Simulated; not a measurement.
# Structure relaxation of Ta2Se

Method: DFT r2SCAN, scalar-relativistic, plane waves, PAW. Cutoff 500 eV, Γ-centred k mesh, Gaussian smearing, no spin polarisation in the final step.

The start is a database structure of Ta2Se, space group P4/nmm (No. 129).

```yaml
crystal:
  lattice:
    - [3.37500, 0.00000, 0.00000]
    - [0.00000, 3.37500, 0.00000]
    - [0.00000, 0.00000, 9.83200]
  atoms:
    - { symbol: Ta, position: [0.50000, 0.00000, 0.75530] }
    - { symbol: Ta, position: [0.00000, 0.50000, 0.24470] }
    - { symbol: Ta, position: [0.50000, 0.00000, 0.07760] }
    - { symbol: Ta, position: [0.00000, 0.50000, 0.92240] }
    - { symbol: Se, position: [0.50000, 0.00000, 0.36650] }
    - { symbol: Se, position: [0.00000, 0.50000, 0.63350] }
```

Steps on the 12×12×4 mesh (6 atoms). 5 of 7 steps are shown, and the free energy counts from the last. Trial steps that were taken back and renewals of the plane-wave basis can be among the rows.

```csv
step,ΔF (meV/atom),V (Å³/atom),P (GPa),largest force component (eV/Å)
1,7.6,18.67,0.71,0.165
2,5.6,19.56,0.83,0.389
3,0.9,19.36,0.20,0.149
4,0.5,19.37,0.27,0.085
7,0.0,19.50,0.01,0.002
```

A final relaxation ran on a 12×12×4 mesh. The relaxed crystal, P4/nmm (No. 129):

Space group P4/nmm:1 (No. 129). a = 3.376 Å, b = 3.376 Å, c = 10.263 Å, α = 90.00°, β = 90.00°, γ = 90.00°
| atom | site | symmetry | x | y | z |
| --- | --- | --- | --- | --- | --- |
| Ta | 2c | 4mm | 0.5000 | 0.0000 | 0.7672 |
| Ta | 2c | 4mm | 0.5000 | 0.0000 | 0.0743 |
| Se | 2c | 4mm | 0.5000 | 0.0000 | 0.3515 |

For Ta2Se, the volume per atom is 19.5 Å³. The density is 12.5 g/cm³. The energy over the elements is -0.53 eV/atom. The gap on the 12×12×4 mesh is 0 eV (a metal).

The zero of energy is the elements' standard structures at the same level; no fitted shifts are applied.

The final run used a 12×12×4 mesh on its 6-atom cell and 0.10 eV smearing. For metals, differences of a few meV/atom aren't resolved. No dispersion correction is applied, so the spacing between layers, chains or molecules is poorly fixed, and with it the volume and density. Spin–orbit coupling is left out.

Symmetry constrained the relaxation, so the result can be a saddle point.

Cost: 2 runs of about 8.2 core-minutes in all, on Arm Neoverse V1 (shared hosts).